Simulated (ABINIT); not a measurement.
# SiC (Moissanite 3C) (F-43m) in ABINIT: a series of runs

Aim: see how the results for SiC (Moissanite 3C) move with the level of theory and the settings. Levels: PBEsol, LDA. Tasks: relaxation of cell and atoms, single point.

Everything below comes from runs of ABINIT 10.8.3 (patched build). Logs are shortened: lines on timing, memory, paths and dates and some standing lists are left out, and cuts for length are marked. The log counts tension as positive stress, the text compression.

**The experiment to reproduce.**

From “Insight into the structural, elastic and electronic properties of a new orthorhombic 6O-SiC polytype”, 2020, pmc:7200658, for a bulk crystal of SiC: band gap 2.4 eV (indirect).

The runs below are set against these values where they give the same quantity.

**1. Starting point**

It takes space group F-43m (No. 216, cubic). Conventional cell: a = 4.358 Å, b = 4.358 Å, c = 4.358 Å, α = 90.00°, β = 90.00°, γ = 90.00°. Around Si (site symmetry -43m) lie 4 C at 1.89 Å. Around C (site symmetry -43m) lie 4 Si at 1.89 Å.

**2. Relaxation of cell and atoms, PBEsol**

run.abi reads:

```
# Pseudopotentials
pp_dirpath "./"
pseudos "Si.upf, C.upf"

# Structure
acell 3*1.0
rprim
     0.0000000000     4.1177132256     4.1177132256
     4.1177132256     0.0000000000     4.1177132256
     4.1177132256     4.1177132256     0.0000000000
ntypat 2
znucl 14 6
natom 2
typat 1 2
chkprim 0
chksymtnons 0
tolsym 1.0e-6
xred
            0.0            0.0            0.0
            3/4            3/4            3/4

# Plane-wave basis
ecut 41.0
ecutsm 0.5

# k points
kptopt 1
ngkpt 8 8 8
nshiftk 1
shiftk 0.0 0.0 0.0

# Exchange and correlation
ixc -116133

# Bands and occupations
nband 8
occopt 3
tsmear 0.00183747

# SCF cycle
nstep 80
tolvrs 1.0e-12

# Output
iomode 3
prteig 0
prtebands 0
prtwf 0
prtden 0

# Relaxation
ionmov 2
optcell 2
ntime 50
tolmxf 2.0e-5
dilatmx 1.08
```

Potentials or basis: PseudoDojo NC SR PBEsol v0.4.1 standard.

Launch:

```console
> abinit run.abi > log 2>&1
```

run.abo:

```text
.Version 10.8.3 of ABINIT
 Symmetries : space group F-4 3 m (#216); Bravais cF (face-center cubic)
================================================================================
 Values of the parameters that define the memory need of the present run
     intxc =       0    ionmov =       2      iscf =       7    lmnmax =       6
     lnmax =       6     mgfft =      40  mpssoang =       3    mqgrid =    3001
     natom =       2  nloc_mem =       1    nspden =       1   nspinor =       1
    nsppol =       1      nsym =      24    n1xccc =    2501    ntypat =       2
    occopt =       3   xclevel =       2
       mpw =        2221          nfft =       64000          nkpt =          29
================================================================================
================================================================================

--------------------------------------------------------------------------------
------------- Echo of variables that govern the present computation ------------
--------------------------------------------------------------------------------
 -outvars: echo values of preprocessed input variables --------
            acell      1.0000000000E+00  1.0000000000E+00  1.0000000000E+00 Bohr
              amu      2.80855000E+01  1.20110000E+01
          chkprim           0
      chksymtnons           0
          dilatmx      1.08000000E+00
             ecut      4.10000000E+01 Hartree
           ecutsm      5.00000000E-01 Hartree
           ionmov           2
              ixc     -116133
         kptrlatt        8    0    0      0    8    0      0    0    8
          kptrlen      4.65866071E+01
            natom           2
            nband           8
            ngfft          40      40      40
             nkpt          29
            nstep          80
             nsym          24
            ntime          50
           ntypat           2
           occopt           3
          optcell           2
           prtden           0
        prtebands           0
           prteig           0
            prtwf           0
            rprim      0.0000000000E+00  4.1177132256E+00  4.1177132256E+00
                       4.1177132256E+00  0.0000000000E+00  4.1177132256E+00
                       4.1177132256E+00  4.1177132256E+00  0.0000000000E+00
          spgroup         216
           tolmxf      2.00000000E-05
           tolsym      1.00000000E-06
           tolvrs      1.00000000E-12
           tsmear      1.83747000E-03 Hartree
            typat      1  2
           xangst      0.0000000000E+00  0.0000000000E+00  0.0000000000E+00
                       3.2684999978E+00  3.2684999978E+00  3.2684999978E+00
            xcart      0.0000000000E+00  0.0000000000E+00  0.0000000000E+00
                       6.1765698384E+00  6.1765698384E+00  6.1765698384E+00
             xred      0.0000000000E+00  0.0000000000E+00  0.0000000000E+00
                       7.5000000000E-01  7.5000000000E-01  7.5000000000E-01
            znucl       14.00000    6.00000

================================================================================

 chkinp: Checking input parameters for consistency.

================================================================================
== DATASET  1 ==================================================================

--- !DatasetInfo
iteration_state: {dtset: 1, }
dimensions: {natom: 2, nkpt: 29, mband: 8, nsppol: 1, nspinor: 1, nspden: 1, mpw: 2221, }
cutoff_energies: {ecut:  41.0, pawecutdg:  -1.0, }
electrons: {nelect:   8.00000000E+00, charge:   0.00000000E+00, occopt:   3.00000000E+00, tsmear:   1.83747000E-03, }
meta: {optdriver: 0, ionmov: 2, optcell: 2, iscf: 7, paral_kgb: 0, }
...

 Real(R)+Recip(G) space primitive vectors, cartesian coordinates (Bohr,Bohr^-1):
 R(1)=  0.0000000  4.1177132  4.1177132  G(1)= -0.1214266  0.1214266  0.1214266
 R(2)=  4.1177132  0.0000000  4.1177132  G(2)=  0.1214266 -0.1214266  0.1214266
 R(3)=  4.1177132  4.1177132  0.0000000  G(3)=  0.1214266  0.1214266 -0.1214266
 Unit cell volume ucvol=  1.3963629E+02 bohr^3
 Angles (23,13,12)=  6.00000000E+01  6.00000000E+01  6.00000000E+01 degrees

 getcut: wavevector=  0.0000  0.0000  0.0000  ngfft=  40  40  40
         ecut(hartree)=     47.822   => boxcut(ratio)=   2.20652

 getcut : COMMENT -
  Note that boxcut > 2.2 ; recall that boxcut=Gcut(box)/Gcut(sphere) = 2
  is sufficient for exact treatment of convolution.
  Such a large boxcut is a waste : you could raise ecut
  e.g. ecut=   58.208653 Hartrees makes boxcut=2

--- Pseudopotential description ------------------------------------------------
- pspini: atom type   1  psp file is ./Si.upf
  14.00000   4.00000  180301                  znucl, zion, pspdat
12 -116133 2 -1 1510                          pspcod,pspxc,lmax,lloc,mmax
     nproj     2     2     2

- pspini: atom type   2  psp file is ./C.upf
   6.00000   4.00000  180301                  znucl, zion, pspdat
12 -116133 1 -1 1248                          pspcod,pspxc,lmax,lloc,mmax
     nproj     2     2     0

   9.77102321E+01                                ecore*ucvol(ha*bohr**3)
--------------------------------------------------------------------------------

================================================================================

=== [ionmov= 2] Broyden-Fletcher-Goldfarb-Shanno method (forces)
================================================================================

--- Iteration: ( 1/50) Internal Cycle: (1/1)
--------------------------------------------------------------------------------

---SELF-CONSISTENT-FIELD CONVERGENCE--------------------------------------------
[... 166 lines left out ...]
 Real space primitive translations (rprimd) [bohr]
  0.00000000000000E+00  4.11744693520273E+00  4.11744693520273E+00
  4.11744693520273E+00  0.00000000000000E+00  4.11744693520273E+00
  4.11744693520273E+00  4.11744693520273E+00  0.00000000000000E+00
 Unitary Cell Volume (ucvol) [Bohr^3]=  1.39609196636566E+02
 Angles (23,13,12)= [degrees]
  6.00000000000000E+01  6.00000000000000E+01  6.00000000000000E+01
 Lengths [Bohr]
  5.82294929811523E+00  5.82294929811523E+00  5.82294929811523E+00
 Stress tensor in cartesian coordinates (strten) [Ha/bohr^3]
  7.08001667487634E-07  0.00000000000000E+00  0.00000000000000E+00
  0.00000000000000E+00  7.08001667487634E-07  0.00000000000000E+00
  0.00000000000000E+00  0.00000000000000E+00  7.08001667490236E-07
 Total energy (etotal) [Ha]= -1.02560532465422E+01

 Difference of energy with previous step (new-old):
           Absolute (Ha)=-3.87350E-08
           Relative     =-3.77679E-09

--- Iteration: ( 3/50) Internal Cycle: (1/1)
--------------------------------------------------------------------------------

---SELF-CONSISTENT-FIELD CONVERGENCE--------------------------------------------
[... 72 lines left out ...]
 Real space primitive translations (rprimd) [bohr]
  0.00000000000000E+00  4.11731673807885E+00  4.11731673807885E+00
  4.11731673807885E+00  0.00000000000000E+00  4.11731673807885E+00
  4.11731673807885E+00  4.11731673807885E+00  0.00000000000000E+00
 Unitary Cell Volume (ucvol) [Bohr^3]=  1.39595953375828E+02
 Angles (23,13,12)= [degrees]
  6.00000000000000E+01  6.00000000000000E+01  6.00000000000000E+01
 Lengths [Bohr]
  5.82276517157686E+00  5.82276517157686E+00  5.82276517157686E+00
 Stress tensor in cartesian coordinates (strten) [Ha/bohr^3]
  4.35568722582935E-10  0.00000000000000E+00  0.00000000000000E+00
  0.00000000000000E+00  4.35568722582935E-10  0.00000000000000E+00
  0.00000000000000E+00  0.00000000000000E+00  4.35568722582935E-10
 Total energy (etotal) [Ha]= -1.02560532512063E+01

 Difference of energy with previous step (new-old):
           Absolute (Ha)=-4.66410E-09
           Relative     =-4.54765E-10

 At Broyd/MD step   3, gradients are converged :
  max grad (force/stress) = 4.3557E-08 < tolmxf= 2.0000E-05 ha/bohr (free atoms)

================================================================================

 ----iterations are completed or convergence reached----

 Mean square residual over all n,k,spin=   33.206E-12; max=  73.814E-10
 reduced coordinates (array xred) for    2 atoms
       0.000000000000      0.000000000000      0.000000000000
       0.750000000000      0.750000000000      0.750000000000
 rms dE/dt=  0.0000E+00; max dE/dt=  0.0000E+00; dE/dt below (all hartree)
    1       0.000000000000      0.000000000000      0.000000000000
    2       0.000000000000      0.000000000000      0.000000000000

 cartesian coordinates (angstrom) at end:
    1      0.00000000000000     0.00000000000000     0.00000000000000
    2      3.26818527957403     3.26818527957403     3.26818527957403

 cartesian forces (hartree/bohr) at end:
    1     -0.00000000000000    -0.00000000000000    -0.00000000000000
    2     -0.00000000000000    -0.00000000000000    -0.00000000000000
 frms,max,avg= 0.0000000E+00 0.0000000E+00   0.000E+00  0.000E+00  0.000E+00 h/b

 cartesian forces (eV/Angstrom) at end:
    1     -0.00000000000000    -0.00000000000000    -0.00000000000000
    2     -0.00000000000000    -0.00000000000000    -0.00000000000000
 frms,max,avg= 0.0000000E+00 0.0000000E+00   0.000E+00  0.000E+00  0.000E+00 e/A
 length scales=  5.822765171577  5.822765171577  5.822765171577 bohr
              =  3.081274631148  3.081274631148  3.081274631148 angstroms
 Fermi (or HOMO) energy (hartree) =   0.28253   Average Vxc (hartree)=  -0.42016
 Eigenvalues (hartree) for nkpt=  29  k points:
 kpt#   1, nband=  8, wtk=  0.00195, kpt=  0.0000  0.0000  0.0000 (reduced coord)
  -0.30775    0.25955    0.25955    0.25955    0.48657    0.52553    0.52553    0.52553
      occupation numbers for kpt#   1
   2.00000    1.99999    1.99999    1.99999    0.00000    0.00000    0.00000    0.00000
 prteigrs : prtvol=0 or 1, do not print more k-points.

--- !EnergyTerms
iteration_state     : {dtset: 1, itime: 3, icycle: 1, }
comment             : Components of total free energy in Hartree
kinetic             :  5.86995370910274E+00
hartree             :  1.14618908526178E+00
xc                  : -3.75360424521556E+00
Ewald energy        : -1.04666186972156E+01
psp_core            :  6.99950319232554E-01
local_psp           : -4.05124946489420E+00
non_local_psp       :  2.99326045289933E-01
internal            : -1.02560532484383E+01
'-kT*entropy'       : -2.76799127007832E-09
total_energy        : -1.02560532512063E+01
total_energy_eV     : -2.79081426377924E+02
band_energy         :  3.36098636227261E-01
...

 Cartesian components of stress tensor (hartree/bohr^3)
  sigma(1 1)=  4.35568723E-10  sigma(3 2)=  0.00000000E+00
  sigma(2 2)=  4.35568723E-10  sigma(3 1)=  0.00000000E+00
  sigma(3 3)=  4.35568723E-10  sigma(2 1)=  0.00000000E+00

-Cartesian components of stress tensor (GPa)         [Pressure= -1.2815E-05 GPa]
- sigma(1 1)=  1.28148743E-05  sigma(3 2)=  0.00000000E+00
- sigma(2 2)=  1.28148743E-05  sigma(3 1)=  0.00000000E+00
- sigma(3 3)=  1.28148743E-05  sigma(2 1)=  0.00000000E+00

== END DATASET(S) ==============================================================
================================================================================

 -outvars: echo values of variables after computation  --------
            acell      5.8227651716E+00  5.8227651716E+00  5.8227651716E+00 Bohr
           etotal     -1.0256053251E+01
            fcart     -0.0000000000E+00 -0.0000000000E+00 -0.0000000000E+00
                      -0.0000000000E+00 -0.0000000000E+00 -0.0000000000E+00
            rprim      0.0000000000E+00  7.0710678119E-01  7.0710678119E-01
                       7.0710678119E-01  0.0000000000E+00  7.0710678119E-01
                       7.0710678119E-01  7.0710678119E-01  0.0000000000E+00
           strten      4.3556872258E-10  4.3556872258E-10  4.3556872258E-10
                       0.0000000000E+00  0.0000000000E+00  0.0000000000E+00
           xangst      0.0000000000E+00  0.0000000000E+00  0.0000000000E+00
                       3.2681852796E+00  3.2681852796E+00  3.2681852796E+00
             xred      0.0000000000E+00  0.0000000000E+00  0.0000000000E+00
                       7.5000000000E-01  7.5000000000E-01  7.5000000000E-01
 Calculation completed.
```

Wall time 40 s (1 thread of Arm Neoverse V1, shared host); peak memory 0.08 GiB.

Results:

```
Free energy                            : -279.0814 eV
Relaxed volume                         : 10.34 Å³/atom
Relaxed cell                           : a = 3.081 Å, b = 3.081 Å, c = 3.081 Å, α = 60.00°, β = 60.00°, γ = 60.00°
Space group after relaxing (to 0.05 Å) : F-43m (No. 216)
Energy gained by relaxing              : 0.0 meV/atom
Ionic steps                            : 3
Pressure after relaxing                : 0.0 GPa
Band gap on the k mesh                 : 1.24 eV, indirect (least direct gap 4.46 eV)
```

Final structure:
```
Si C
1.0
     0.00000    2.17879    2.17879
     2.17879    0.00000    2.17879
     2.17879    2.17879    0.00000
Si C
1 1
Direct
  0.00000 0.00000 0.00000
  0.75000 0.75000 0.75000
```

A k mesh can miss the band edges. As with any semilocal functional, this PBEsol gap is likely too small.

**3. Single point, PBEsol (cell relaxed)**

run.abi reads:

```
pp_dirpath "./"
pseudos "Si.upf, C.upf"

acell 3.0812746363 3.0812746363 3.0812746363 Angstrom
rprim
     0.0000000000     0.7071067812     0.7071067812
     0.7071067812     0.0000000000     0.7071067812
     0.7071067812     0.7071067812     0.0000000000
ntypat 2
znucl 14 6
natom 2
typat 1 2
xcart
     0.0000000000     0.0000000000     0.0000000000
     6.1759751132     6.1759751132     6.1759751132
chkprim 0
chksymtnons 0
tolsym 1.0e-6

ecut 41.0

kptopt 1
ngkpt 8 8 8
nshiftk 1
shiftk 0.0 0.0 0.0

ixc -116133

nband 8
occopt 3
tsmear 0.00183747

nstep 100
tolvrs 1.0e-10

iomode 3
prtwf 0
prtden 0
prteig 0
prtebands 0
enunit 2
```

Potentials or basis: PseudoDojo NC SR PBEsol v0.4.1 standard.

Launch:

```console
> abinit run.abi > log 2>&1
```

run.abo:

```text
.Version 10.8.3 of ABINIT
 Symmetries : space group F-4 3 m (#216); Bravais cF (face-center cubic)
================================================================================
 Values of the parameters that define the memory need of the present run
     intxc =       0    ionmov =       0      iscf =       7    lmnmax =       6
     lnmax =       6     mgfft =      36  mpssoang =       3    mqgrid =    3001
     natom =       2  nloc_mem =       1    nspden =       1   nspinor =       1
    nsppol =       1      nsym =      24    n1xccc =    2501    ntypat =       2
    occopt =       3   xclevel =       2
       mpw =        1768          nfft =       46656          nkpt =          29
================================================================================
================================================================================

--------------------------------------------------------------------------------
------------- Echo of variables that govern the present computation ------------
--------------------------------------------------------------------------------
 -outvars: echo values of preprocessed input variables --------
            acell      5.8227651813E+00  5.8227651813E+00  5.8227651813E+00 Bohr
              amu      2.80855000E+01  1.20110000E+01
          chkprim           0
      chksymtnons           0
             ecut      4.10000000E+01 Hartree
           enunit           2
              ixc     -116133
         kptrlatt        8    0    0      0    8    0      0    0    8
          kptrlen      4.65821215E+01
            natom           2
            nband           8
            ngfft          36      36      36
[... 164 lines left out ...]
kinetic             :  5.86997918060066E+00
hartree             :  1.14619172608806E+00
xc                  : -3.75360593709299E+00
Ewald energy        : -1.04666186795152E+01
psp_core            :  6.99950315681443E-01
local_psp           : -4.05126142767013E+00
non_local_psp       :  2.99308484507898E-01
internal            : -1.02560563374003E+01
'-kT*entropy'       : -2.76752517826589E-09
total_energy        : -1.02560563401678E+01
total_energy_eV     : -2.79081510432848E+02
band_energy         :  3.36098681468120E-01
...

 Cartesian components of stress tensor (hartree/bohr^3)
  sigma(1 1)=  2.37878354E-06  sigma(3 2)=  0.00000000E+00
  sigma(2 2)=  2.37878354E-06  sigma(3 1)=  0.00000000E+00
  sigma(3 3)=  2.37878354E-06  sigma(2 1)=  0.00000000E+00

-Cartesian components of stress tensor (GPa)         [Pressure= -6.9986E-02 GPa]
- sigma(1 1)=  6.99862279E-02  sigma(3 2)=  0.00000000E+00
- sigma(2 2)=  6.99862279E-02  sigma(3 1)=  0.00000000E+00
- sigma(3 3)=  6.99862279E-02  sigma(2 1)=  0.00000000E+00

== END DATASET(S) ==============================================================
================================================================================

 -outvars: echo values of variables after computation  --------
            acell      5.8227651813E+00  5.8227651813E+00  5.8227651813E+00 Bohr
           etotal     -1.0256056340E+01
            fcart     -0.0000000000E+00 -0.0000000000E+00 -0.0000000000E+00
                      -0.0000000000E+00 -0.0000000000E+00 -0.0000000000E+00
            rprim      0.0000000000E+00  7.0710678120E-01  7.0710678120E-01
                       7.0710678120E-01  0.0000000000E+00  7.0710678120E-01
                       7.0710678120E-01  7.0710678120E-01  0.0000000000E+00
           strten      2.3787835371E-06  2.3787835371E-06  2.3787835371E-06
                       0.0000000000E+00  0.0000000000E+00  0.0000000000E+00
           xangst      0.0000000000E+00  0.0000000000E+00  0.0000000000E+00
                       3.2681852851E+00  3.2681852851E+00  3.2681852851E+00
             xred      0.0000000000E+00  0.0000000000E+00  0.0000000000E+00
                       7.5000000000E-01  7.5000000000E-01  7.5000000000E-01
 Calculation completed.
```

Run time: 12 s. Hardware: 1 thread of Arm Neoverse V1, shared host; peak memory 0.07 GiB.

What came out:

- Free energy: -279.0815 eV
- Pressure: -0.1 GPa
- Band gap on the k mesh: 1.24 eV, indirect (least direct gap 4.46 eV)
- Valence electrons inside the program's atomic spheres: Si 1.92; C 4.20

Levels at points of the mesh, in eV from the valence-band top:
```
           k point  band 2  band 3  band 4  band 5  band 6  band 7
(0.00, 0.00, 0.00)    0.00    0.00    0.00    6.18    7.24    7.24
(0.50, 0.00, 0.00)   -8.61   -1.06   -1.06    5.37    7.14    7.14
(0.50, 0.50, 0.00)   -7.85   -3.22   -3.22    1.24    4.20   13.92
```

A k mesh can miss the band edges.

**4. Single point, LDA**

run.abi reads:

```
pp_dirpath "./"
pseudos "Si.upf, C.upf"

acell 3*1.0 Angstrom
rprim
     0.0000000000     2.1790000000     2.1790000000
     2.1790000000     0.0000000000     2.1790000000
     2.1790000000     2.1790000000     0.0000000000
ntypat 2
znucl 14 6
natom 2
typat 1 2
xred
     0.0000000000     0.0000000000     0.0000000000
     0.7500000000     0.7500000000     0.7500000000

ecut 37.0

kptopt 1
ngkpt 8 8 8
nshiftk 1
shiftk 0.0 0.0 0.0

ixc 7

nband 8
occopt 3
tsmear 0.00183747

nstep 100
tolvrs 1.0e-10

iomode 3
prtwf 0
prteig 0
prtebands 0
enunit 2
prtden 1
prtvha 1
prtvclmb 1
prtpot 1
prtelf 1
```

Potentials or basis: PseudoDojo NC SR LDA v0.4.1 standard.

Launch:

```console
> abinit run.abi > log 2>&1
```

It took 9.6 s on 1 thread of Arm Neoverse V1, shared host; peak memory 0.06 GiB.

Results (log left out):

```
Free energy                                           : -280.7229 eV
Pressure                                              : -5.2 GPa
Band gap on the k mesh                                : 1.33 eV, indirect (least direct gap 4.53 eV)
Valence electrons inside the program's atomic spheres : Si 1.95; C 4.21
```

Levels at points of the mesh, in eV from the valence-band top:
```csv
k point,band 2,band 3,band 4,band 5,band 6,band 7
"(0.00, 0.00, 0.00)",0.00,0.00,0.00,6.29,7.20,7.20
"(0.50, 0.00, 0.00)",-8.56,-1.06,-1.06,5.39,7.15,7.15
"(0.50, 0.50, 0.00)",-7.83,-3.20,-3.20,1.33,4.20,13.82
```

(Part 1 of 2 ends here.)
